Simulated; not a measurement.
# SrB6 (Pm-3m): band structure with LDA

Aim: the band structure of SrB6 with LDA.

Program: an electronic-structure code. These are calculated values, not measurements. Logs are shortened: lines on timing, memory, paths and dates and some standing lists are left out, and cuts for length are marked.

**Experimental background.**

From “Bulk Band Gaps in Divalent Hexaborides”, 2001, arxiv:cond-mat/0107429, for a bulk crystal of SrB6: band gap 1.15 ± 0.1 eV.

The results are compared with them further down.

## 1. The crystal as given

The structure is cubic, space group Pm-3m (No. 221). The conventional cell has a = 4.190 Å, b = 4.190 Å, c = 4.190 Å, α = 90.00°, β = 90.00°, γ = 90.00°. Sr (site symmetry m-3m) has 24 B at 3.09 Å as nearest neighbours. B (site symmetry 4mm) is surrounded by 5 B at 1.73 to 1.74 Å.

## 2. Band structure, LDA

Contents of input.yaml:

```yaml
crystal:
  lattice:
    - [4.19, 0.0, 0.0]
    - [0.0, 4.19, 0.0]
    - [0.0, 0.0, 4.19]
  atoms:
    - { symbol: Sr, position: [0.0, 0.0, 0.0] }
    - { symbol: B, position: [0.5, 0.793, 0.5] }
    - { symbol: B, position: [0.5, 0.207, 0.5] }
    - { symbol: B, position: [0.793, 0.5, 0.5] }
    - { symbol: B, position: [0.207, 0.5, 0.5] }
    - { symbol: B, position: [0.5, 0.5, 0.793] }
    - { symbol: B, position: [0.5, 0.5, 0.207] }
hamiltonian:
  xc: lda
  pseudopotentials: { kind: paw }
kpoints:
  mp_grid: { grid: [6, 6, 6] }
  band_path:
    path:
      - [[0.0, 0.0, 0.0], [0.0, 0.5, 0.0], [0.5, 0.5, 0.0], [0.0, 0.0, 0.0], [0.5, 0.5, 0.5], [0.0, 0.5, 0.0]]
      - [[0.5, 0.5, 0.0], [0.5, 0.5, 0.5]]
    npoints: 10
scf:
  occupations: { method: fermi_dirac, width: 0.05 }
  n_extra_bands: 17
output:
  forces: true
  stress: true
  eigenvalues: true
  fatbands: true
  write_density: true
  write_potential: true
  elf: true
  volumetric_format: npy
```

Potentials or basis: built-in PAW.

The run is started by

```
$ dft run input.yaml --threads 4 --pin off --max-ram 11264MiB --backend cpu --events-out ev --progress --plain --runs-dir out
```

Log:

```text
Warning: RAYON_NUM_THREADS=4 ignored (pool sized by the plan → 4); use --threads N
scf.n_extra_bands = 17 over 14 filled bands (N_el = 28.0): the run solves 31 bands
Engine: dft, x86_64-unknown-linux-gnu
Pseudopotentials: kind: paw
Pseudopotential: Sr, paw, valence charge 10, recommended cutoff 420 eV (normal), Sr.paw
Pseudopotential: B, paw, valence charge 3, recommended cutoff 420 eV (normal), B.paw
Functional definition: SPW92
  exchange = slater_x
  correlation = pw_c
Crystal: 7 atoms, lattice volume = 73.560 Å³
Basis set: ecut = 420 eV, 1419 PW (Γ)
Bands: 31, of which v1, the nominal top of the filled ones, is band 14 counted from 1 (13 counted from 0)
Symmetry: 48 space group operations
Space group: Pm-3m (ITA 221), of the structure as read, at distance tolerance 4.2e-5 Å
k-points: 20 of 216
Non-local potential: Sr, projectors of the file, l = 0: 3, l = 1: 2, l = 2: 2
Non-local potential: B, projectors of the file, l = 0: 2, l = 1: 2, l = 2: 1
PAW form: soft (Blöchl's): semilocal exchange-correlation on the pseudo side does not see the compensation charge
PAW frozen core: Sr, regenerated for the run's functional, and the local potential with it (the file was generated under x = pbe(κ = 0.804, μ = 0.2195149727645171), c = pbe(β = 0.06672455060314922))
PAW frozen core: B, regenerated for the run's functional, and the local potential with it (the file was generated under x = pbe(κ = 0.804, μ = 0.2195149727645171), c = pbe(β = 0.06672455060314922))
PAW one-centre angular grid: Sr, 110 points (default); XC on 64 Gauss nodes
PAW one-centre angular grid: B, 110 points (default); XC on 64 Gauss nodes
Initial density: superposition of atomic densities (neutral atoms: chi_scale 0, normalization atom), corrected by the library's trained network
Initial wavefunctions: pseudopotential atomic-orbital guess
Functional: x = slater, c = lda
SCF iter   1: F=—  HF=-4346.117474 eV  |F-HF|=—  |Δ(HF+E_count)|=         —  Δρ=4.54e-3  dr2=7.08e-3  ethr=1.77e-3  ⟨swp⟩=7.1  Hψ=3599  notcnv=0  defer=65
preconditioner: auto → Kerker (q_TF=auto, 2.323 Å⁻¹)  [metal: Δε(μ)=0.041 eV  Ē_g=16.068 eV  σ=0.050 eV  W_gap=0.20  n_scr=18 (ndim 8)  ℏωp=22.1 eV  f_vac=0.000  D(μ)=0.33/eV (n_scr^D=0)]
SCF iter   2: F=—  HF=-4346.117764 eV  |F-HF|=—  |Δ(HF+E_count)|=   2.91e-4  Δρ=2.72e-3  dr2=5.41e-3  ethr=2.53e-5  ⟨swp⟩=2.2  Hψ=970  notcnv=0  defer=135
SCF iter   3: F=—  HF=-4346.116483 eV  |F-HF|=—  |Δ(HF+E_count)|=   1.28e-3  Δρ=1.07e-3  dr2=1.26e-3  ethr=1.93e-5  ⟨swp⟩=1.1  Hψ=417  notcnv=0  defer=135
SCF iter   4: F=—  HF=-4346.116242 eV  |F-HF|=—  |Δ(HF+E_count)|=   2.42e-4  Δρ=5.08e-4  dr2=3.95e-4  ethr=4.51e-6  ⟨swp⟩=1.0  Hψ=416  notcnv=0  defer=135
SCF iter   5: F=—  HF=-4346.116141 eV  |F-HF|=—  |Δ(HF+E_count)|=   1.01e-4  Δρ=1.63e-4  dr2=6.23e-5  ethr=1.41e-6  ⟨swp⟩=1.4  Hψ=437  notcnv=0  defer=135
SCF iter   6: F=—  HF=-4346.116120 eV  |F-HF|=—  |Δ(HF+E_count)|=   2.07e-5  Δρ=6.31e-5  dr2=9.74e-6  ethr=2.23e-7  ⟨swp⟩=1.7  Hψ=479  notcnv=0  defer=135
SCF iter   7: F=—  HF=-4346.116117 eV  |F-HF|=—  |Δ(HF+E_count)|=   3.62e-6  Δρ=1.26e-5  dr2=3.26e-7  ethr=3.48e-8  ⟨swp⟩=2.2  Hψ=584  notcnv=0  defer=135
SCF iter   8: F=-4346.116117 eV  HF=-4346.116117 eV  |F-HF|=9.75e-10  |Δ(HF+E_count)|=   1.24e-7  Δρ=1.31e-6  dr2=2.35e-9  ethr=3.57e-10  ⟨swp⟩=15.7  Hψ=5001  notcnv=0
SCF 1 converged in 8 iterations: F = -4346.116117 eV  dr2 = 2.35e-9
NSCF: frozen V_eff on 62 k-points
SCF converged after 8 iterations
Free energy (F): -4346.116117 eV
Harris-Foulkes:  -4346.116117 eV  (|F-HF|=9.75e-10)
Internal energy: -4346.113774 eV  (E = F + TS)
E sigma→0 (E₀):  -4346.114946 eV
Entropy (-TS):   -0.002342 eV (-0.335 meV/atom)
Fermi energy:    8.536944 eV
--- Per-component energies (eV) ---
  E_band       = -33.863697
  E_kinetic    = 547.575203
  E_local      = -757.666250  (includes V_loc(G=0)·N_el)
  E_nonlocal   = 277.521739
  E_hartree    = 177.571779
  E_xc         = -366.455748
  E_vxc        = -393.995546  (∫ρ·V_xc dr)
  E_paw        = -3032.885949  (= ΣΔE_a)
  E_vpaw       = -62.442047  (= ΣTr[D̂ρ^β])
  E_aug_tail   = -0.000022  (compensation charges beyond the density's cutoff)
  E_ewald      = -1192.343668
  E_core_change = 0.569141  (= ΣΔE_core)
  E_smearing   = -0.002342  (= −TS)
  E_closure    = 0.000000  (closes the sum)
  Σ components = -4346.116117   (vs F -4346.116117, Δ=0.00e0)
--- Forces (eV/Å), atoms counted from 1 ---
  atom   1  Sr    -0.00000000     0.00000000     0.00000000
  atom   2  B      0.00000000     0.75164530     0.00000000
  atom   3  B     -0.00000000    -0.75164530     0.00000000
  atom   4  B      0.75164530    -0.00000000     0.00000000
  atom   5  B     -0.75164530     0.00000000     0.00000000
  atom   6  B     -0.00000000    -0.00000000     0.75164530
  atom   7  B     -0.00000000    -0.00000000    -0.75164530
  max |Σ_I F_I| component: 4.44e-16 eV/Å
--- Stress (GPa, compression-positive) ---
       -4.732071       0.000000       0.000000
       -0.000000      -4.732071       0.000000
       -0.000000       0.000000      -4.732071
  P = ⅓ Tr σ = -4.7321 GPa (-47.321 kbar)
--- Band table (eV; the first three rows and the last of 20) ---
  k-point 0: bands = ["-25.9540", "-8.0202", "-8.0202", "-8.0202", "-5.6177", "2.0072", "2.2794", "2.2794", "2.2794", "3.6827", "3.6827", "8.1425", "8.1425", "8.1425", "11.5537", "11.5537", "11.5537", "12.6354", "12.6354", "15.0284", "15.0284", "15.0284", "15.3095", "16.4937", "16.4937", "16.4937", "21.9689", "21.9689", "21.9689", "22.8721", "22.8721"]
  k-point 1: bands = ["-25.9520", "-8.1044", "-8.0121", "-8.0121", "-5.4912", "0.9510", "2.3230", "2.3230", "2.6669", "3.7801", "4.7046", "7.5784", "7.5784", "8.2209", "10.2661", "12.1776", "12.1776", "12.9084", "14.1647", "14.4594", "14.6085", "14.6085", "14.6446", "17.4739", "17.6486", "17.6486", "19.7235", "22.0139", "22.0139", "22.7909", "23.2247"]
  k-point 2: bands = ["-25.9480", "-8.2575", "-7.9958", "-7.9958", "-5.2342", "-0.0519", "2.4180", "2.4180", "2.9255", "4.0025", "6.2675", "6.7891", "6.7891", "8.3921", "9.0383", "12.3751", "12.3751", "13.1716", "13.9621", "14.2280", "15.5447", "15.5447", "15.9815", "17.0304", "18.0780", "19.3559", "19.3559", "22.0897", "22.0897", "22.5435", "22.6178"]
  k-point 19: bands = ["-25.9304", "-8.1507", "-8.1507", "-8.1507", "-4.8861", "0.3773", "0.3773", "0.3773", "4.8877", "4.8877", "4.8877", "7.6223", "7.6223", "7.6223", "13.6177", "13.9432", "15.3367", "15.3367", "15.3367", "15.4158", "15.4158", "16.7237", "16.7237", "16.7237", "17.0301", "17.0301", "17.0301", "18.1938", "18.1938", "18.6192", "18.6192"]
```

Run time: 1.8 s. Hardware: 4 threads of Intel Xeon Platinum 8375C at 2.90GHz (Ice Lake), shared host; peak memory 0.43 GiB.

Results:

- Free energy: -4346.1161 eV
- Pressure: -4.7 GPa
- Largest force: 0.752 eV/Å
- Band gap on the k mesh: 0.08 eV, direct
- Band gap along the path: 0.08 eV, direct

Forces on the atoms (eV/Å):
```
Sr   0.000  0.000  0.000
B    0.000  0.752  0.000
B    0.000 -0.752  0.000
B    0.752  0.000  0.000
B   -0.752  0.000  0.000
B    0.000  0.000  0.752
B    0.000  0.000 -0.752
```

Levels at the corners of the path, in eV from the valence-band top:
| point | band 11 | band 12 | band 13 | band 14 | band 15 | band 16 | band 17 | band 18 |
| --- | --- | --- | --- | --- | --- | --- | --- | --- |
| Γ | -4.80 | -0.34 | -0.34 | -0.34 | 3.07 | 3.07 | 3.07 | 4.15 |
| X | -2.02 | -2.02 | -1.45 | 0.00 | 0.08 | 3.74 | 3.74 | 4.54 |
| M | -2.56 | -2.56 | -1.17 | -1.17 | 3.55 | 3.55 | 5.28 | 5.36 |
| Γ | -4.80 | -0.34 | -0.34 | -0.34 | 3.07 | 3.07 | 3.07 | 4.15 |
| R | -3.60 | -0.86 | -0.86 | -0.86 | 5.13 | 5.46 | 6.85 | 6.85 |
| X | -2.02 | -2.02 | -1.45 | 0.00 | 0.08 | 3.74 | 3.74 | 4.54 |
| M | -2.56 | -2.56 | -1.17 | -1.17 | 3.55 | 3.55 | 5.28 | 5.36 |
| R | -3.60 | -0.86 | -0.86 | -0.86 | 5.13 | 5.46 | 6.85 | 6.85 |

Caveat: the PAW data sets come from PBE, with cores solved anew for the run's functional, which leaves a small shift of forces and pressure.

## 3. How close it comes

Step 2. Against the measured gap of SrB6, 1.15 eV (“Bulk Band Gaps in Divalent Hexaborides”, 2001, arxiv:cond-mat/0107429), the calculated 0.08 eV is off by -1.07 eV. So large a miss can be the level of theory's own, or it may mean another phase, state or a wrong row. Spin-orbit coupling on Sr is left out. The value is that of LDA, without temperature or zero-point motion. Semilocal functionals fall short of measured gaps as a rule.
